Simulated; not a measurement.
# CsCl (Fm-3m), a vibration from a frozen displacement

Level of theory: DFT LDA, scalar-relativistic, plane waves, PAW. The runs took a 420 eV cutoff, a Γ-centred 6×6×6 mesh and Gaussian smearing (0.05 eV). Spin–orbit coupling is left out, which matters for the heavy elements here. No spin polarisation. Energies are free energies at this smearing, counted from the undisturbed cell; pressure is positive in compression.

Zero of the scan (as given, not relaxed at this level; it stands at -1.7 GPa; this rock-salt form isn't the usual structure):

```xyz
2
Lattice="0.0000 3.5100 3.5100 3.5100 0.0000 3.5100 3.5100 3.5100 0.0000" Properties=species:S:1:pos:R:3 pbc="T T T"
Cs    0.0000    0.0000    0.0000
Cl    3.5100    3.5100    3.5100
```

Every Cl atom is moved by x along the Cartesian unit vector (0.000, -0.707, -0.707); the cell and all other atoms stay fixed. The cell's volume is 86.49 Å³; the moved atoms weigh 35.450 u together and the others 132.905 u. Some rows repeat others by symmetry and weren't run.

| x (Å) | ΔE (meV/cell) | total force on the moved atoms along the move (eV/Å) | pressure (GPa) |
| --- | --- | --- | --- |
| -0.5000 | 94.06 | 0.4231 | -0.7591 |
| -0.4375 | 69.89 | 0.3516 | -0.9909 |
| -0.3750 | 49.97 | 0.2871 | -1.1895 |
| -0.3125 | 33.88 | 0.2290 | -1.3559 |
| -0.2500 | 21.24 | 0.1762 | -1.4908 |
| -0.1875 | 11.76 | 0.1281 | -1.5950 |
| -0.1250 | 5.16 | 0.0834 | -1.6690 |
| -0.0625 | 1.28 | 0.0412 | -1.7132 |
| 0.0000 | 0.00 | 0.0000 | -1.7280 |
| 0.0625 | 1.28 | -0.0412 | -1.7132 |
| 0.1250 | 5.16 | -0.0834 | -1.6690 |
| 0.1875 | 11.76 | -0.1281 | -1.5950 |
| 0.2500 | 21.24 | -0.1762 | -1.4908 |
| 0.3125 | 33.88 | -0.2290 | -1.3559 |
| 0.3750 | 49.97 | -0.2871 | -1.1895 |
| 0.4375 | 69.89 | -0.3516 | -0.9909 |
| 0.5000 | 94.06 | -0.4231 | -0.7591 |

Problem. What frequency belongs to this motion?

Solution. The force constant is k = −dF/dx = 0.658 eV/Å², from the parabola through x = -0.0625, 0 and 0.0625. In every cell the moved atoms swing against the rest, so the mass is μ = m₁m₂/(m₁ + m₂) = 27.985 u, and ν̃ = 521.5 cm⁻¹ × √(|k|/μ) = 80 cm⁻¹, at this cell's pressure of -1.7 GPa. To first order in x, and within 1 %, the force on every atom lies along the move and, within each of the two groups, in proportion to the atom's mass, so this is itself a mode at the zone centre of this cell, taken without macroscopic field (the transverse frequency in a polar insulator).

Problem. How far does the harmonic law reach?

Solution. At x = -0.500 Å, kx²/2 = 82.31 meV against the computed 94.06 meV (+14.3 %): the well stiffens in this direction at large amplitude.

Problem. The pressure changes with x². What does that say about the frequency under compression?

Solution. With E = k(V)x²/2, k ∝ V^(−2γ) and x scaling with the cell as V^(1/3), P − P0 = −∂E/∂V = (2γ − 2/3) ΔE/V. At x = 0.1250 Å, V(P − P0) = 86.49 × 0.05895 / 160.2 eV = 31.82 meV and ΔE = 5.16 meV, so γ = 1/3 + V(P − P0)/(2ΔE) = 3.41. This is the Grüneisen parameter of the motion under uniform scaling of the cell: shrinking the cell evenly by 1 % in volume raises the frequency by about 3.41 %.

Timing: 8 of the runs behind this (LDA single point; inputs of 2 atoms) needed 2.2 to 11 s of wall time each (median 7.8 s), on one thread of Arm Neoverse N1. Launch command: `dft run input.yaml --threads 1 --pin off --max-ram 2560MiB --backend cpu --events-out ev --progress --plain --runs-dir out`. The hosts were shared, and the program was a development build.
